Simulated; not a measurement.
# What a change of settings does to a run on RbAu

Structure: COD 1517938, as refined from experiment and not relaxed.

First run: DFT, PBE, all-electron LAPW, scalar-relativistic.

Command: `dft run input.yaml --threads 1 --pin off --max-ram 2048MiB --backend cpu --events-out ev --progress --plain --runs-dir out` The run took 44 s on 1 thread of Arm Neoverse V2 (shared host).

```yaml
crystal:
  lattice:
    - [4.098, 0.0, 0.0]
    - [0.0, 4.098, 0.0]
    - [0.0, 0.0, 4.098]
  atoms:
    - { symbol: Rb, position: [0.5, 0.5, 0.5] }
    - { symbol: Au, position: [0.0, 0.0, 0.0] }
kpoints:
  mp_grid: { grid: [9, 9, 9] }
scf:
  occupations: { method: fermi_dirac, width: 0.05 }
hamiltonian:
  xc: pbe
  pseudopotentials: { kind: all_electron, lapw: { basis_error: 0.001 } }
output:
  forces: true
  stress: true
  eigenvalues: true
basis:
  ecutwfc: 400
```

Result: converged; pressure 1.00 GPa; gap on the k mesh 0.81 eV (the mesh can miss the band edges); 9 SCF iterations.

Spin–orbit coupling is left out, though it moves levels of the heavy atoms by tenths of an eV or more.

A second input differs as follows:

```diff
@@ -10,5 +10,6 @@
   mp_grid: { grid: [9, 9, 9] }
 scf:
-  occupations: { method: fermi_dirac, width: 0.05 }
+  occupations: { method: fixed }
+  max_iter: 50
 hamiltonian:
   xc: pbe
```

Q: Does the change harm the result?

A: Not here: the run converged; energy at zero smearing 0.0 meV/atom from the first run; pressure 1.00 GPa; gap on the k mesh 0.81 eV (the mesh can miss the band edges); 9 SCF iterations, so the odd setting did no harm in this case.
